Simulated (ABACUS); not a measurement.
# LiPb under changes of volume

One of the cells (22.213 Å³/atom); the others are scaled copies at fixed shape and fractional positions:

```xyz
2
Lattice="2.4935 1.4396 2.0627 -2.4935 1.4396 2.0627 0.0000 -2.8792 2.0627" Properties=species:S:1:pos:R:3 pbc="T T T"
Pb    0.0000    0.0000    0.0000
Li    0.0000    0.0000    3.0940
```

* Program: ABACUS 3.10.1
* Functional: PBE
* Potentials or basis: PseudoDojo NC SR 0.4.1 PBE standard
* Cutoff: 1007 eV
* Density cutoff: 4027 eV
* Basis: plane waves
* k mesh: 8 × 8 × 8
* Occupations: fermi-dirac, width 0.05 eV
* Spin: no spin polarisation

```tsv
volume (Å³/atom)	energy over the lowest point (meV/atom)	pressure (GPa)
20.880	?	?
21.325	11.07	2.5
21.769	5.25	1.7
22.213	1.63	0.9
22.657	0.00	0.2
23.102	0.16	-0.4
23.546	1.94	-0.9
```

Task: What does the run at 20.880 Å³/atom give?

Result: Energy over the lowest point 19.31 meV/atom; pressure 3.4 GPa.

Worked out: A Birch-Murnaghan fit of order 3 (a polynomial in V^(-2/3)) to the other rows has its minimum at 22.84 Å³/atom with B0 = V·E''(V) = 32 GPa and B' = 4.3 at fixed shape and positions, which overstates the stiffness. It gives 19.36 meV/atom at 20.880 Å³/atom, against the run's 19.31, and -dE/dV = 3.5 GPa, against 3.4.

Energies are extrapolated to zero smearing.

Time and hardware: 7 timed runs behind this (PBE equation of state; inputs of 2 atoms) took 9.2 to 14 s of wall time each (median 13 s), on 4 MPI ranks of Intel Xeon Platinum 8259CL (Skylake/Cascade Lake). Launch command: `OMP_NUM_THREADS=1 mpirun -np 4 abacus > log`. The hosts were shared, so the times are rough.
